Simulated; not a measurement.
# InPt under changes of volume

One of the cells (18.774 Å³/atom); the others are scaled copies at fixed shape and fractional positions:

```xyz
2
Lattice="1.5824 0.9136 4.3286 -1.5824 0.9136 4.3286 0.0000 -1.8272 4.3286" Properties=species:S:1:pos:R:3 pbc="T T T"
Pt    0.0000    0.0000    0.0000
In    0.0000    0.0000    6.4930
```

The cell comes from a database or a generator and needn't be the stable form of this composition.

```yaml
Program: an electronic-structure code
Functional: PBE
Potentials_or_basis: built-in PAW
Cutoff: "420 eV (not typed: the program's choice for these potentials)"
k_mesh: 10 × 10 × 10
Occupations: fermi-dirac, width 0.05 eV
Spin: no spin polarisation
```

| volume (Å³/atom) | energy over the lowest point (meV/atom) | pressure (GPa) |
| --- | --- | --- |
| 17.648 | 28.11 | 9.1 |
| 18.023 | 11.22 | 5.5 |
| 18.399 | 2.17 | 2.4 |
| 18.774 | 0.00 | -0.4 |
| 19.150 | 3.89 | -2.8 |
| 19.525 | ? | ? |
| 19.901 | 26.90 | -6.8 |

Problem. What does the run at 19.525 Å³/atom give?

Solution. Energy over the lowest point 13.07 meV/atom; pressure -4.9 GPa.

Worked out: A Birch-Murnaghan fit of order 3 (a polynomial in V^(-2/3)) to the other rows has its minimum at 18.71 Å³/atom with B0 = V·E''(V) = 131 GPa and B' = 5.5 at fixed shape and positions, which overstates the stiffness. It gives 13.06 meV/atom at 19.525 Å³/atom, against the run's 13.07, and -dE/dV = -4.9 GPa, against -4.9.

Energies are extrapolated to zero smearing.

Cost: 7 timed runs behind this (PBE single point; inputs of 2 atoms) needed 1.6 to 2.4 s of wall time each (median 1.8 s), on 2 threads of Arm Neoverse V2. Launch command: `dft run input.yaml --threads 2 --pin off --max-ram 5632MiB --backend cpu --events-out ev --progress --plain --runs-dir out`. The hosts were shared, so the times are rough. The program was a development build.
